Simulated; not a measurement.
**LiF (Griceite): the effect of functional**

The system is LiF (Griceite).

```
CELL_PARAMETERS angstrom
0.00000 2.04050 2.04050
2.04050 0.00000 2.04050
2.04050 2.04050 0.00000
ATOMIC_POSITIONS crystal
F 0.50000 0.50000 0.50000
Li 0.00000 0.00000 0.00000
```

The cell isn't the ideal one: volume scaled by 1.04.

Alike in all runs:

| Item | Value |
| --- | --- |
| Program | unnamed code |
| Task | single point |
| Potentials or basis | all-electron LAPW, scalar-relativistic |
| Basis error allowed | 0.001 eV/atom |
| k mesh | 11 × 11 × 11 |
| Occupations | fermi-dirac, width 0.05 eV |
| Spin | no spin polarisation |

```tsv
functional	cutoff	gap on the mesh (eV)	pressure (GPa)
LDA	279 eV (chosen from the basis error)	?	?
PBEsol	280 eV (chosen from the basis error)	8.56	-3.6
r2SCAN	280 eV (chosen from the basis error)	9.70	-4.6
```

Question: What does the run with functional LDA give?

Answer: gap on the mesh 8.48 eV; pressure -8.5 GPa.

Caveats: an odd mesh through Γ misses points on the zone boundary, where band edges often lie.

Runs at the PBE level aren't shown here.

Wall times with 2 atoms in the input: PBEsol single point, 3.1 s; r2SCAN single point, 5.9 s; LDA single point, 7.6 s. They ran on one thread of AMD EPYC 7R43 (Zen 3). The times give a sense of scale, and aren't a controlled comparison. The hosts were shared with other jobs. The program was a development build.
